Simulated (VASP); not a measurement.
Crystal: LuAs.

```xyz
2
Lattice="0.0000 2.8382 2.8382 2.8382 0.0000 2.8382 2.8382 2.8382 0.0000" Properties=species:S:1:pos:R:3 pbc="T T T"
Lu    2.8382    2.8382    2.8382
As    0.0000    0.0000    0.0000
```

The cell is a database's computed one.

```yaml
Program: VASP 6.6.1
Task: relaxation of cell and atoms
Functional: AM05
Potentials_or_basis: VASP PAW PBE potentials, release 64 (Lu, As)
Cutoff: 600 eV
k_mesh: 8 × 8 × 8
Occupations: fermi-dirac, width 0.05 eV
Spin: no spin polarisation
```

At the start: pressure -2.4 GPa; volume 22.86 Å³/atom.

Q: Where does the relaxation end?

A: Over 3 steps the energy falls by 5.2 meV/atom and the volume is 22.19 Å³/atom (-3.0 %); space group Fm-3m (No. 225, to 0.05 Å).

The path:
```tsv
step	energy change (eV)	largest force (eV/Å)	pressure (GPa)	volume (Å³)
1	0.0000	0.0000	-2.40	45.73
2	-0.0057	0.0000	1.79	43.49
3	-0.0105	0.0000	0.00	44.37
```

Final structure:
```xyz
2
Lattice="0.0000 2.8099 2.8099 2.8099 0.0000 2.8099 2.8099 2.8099 0.0000" Properties=species:S:1:pos:R:3 pbc="T T T"
Lu    2.8099    2.8099    2.8099
As    0.0000    0.0000    0.0000
```

Caveat: the PAW data sets were made with another functional, which shifts forces and pressure a little.

Cost: the AM05 cell relaxation behind this (2 atoms in its input) took 99 s of wall time on one MPI rank of Intel Xeon Platinum 8375C (Ice Lake). Launch command: `mpirun -np 1 vasp_std > vasp.out`. The host was shared with other jobs, which can slow a run.
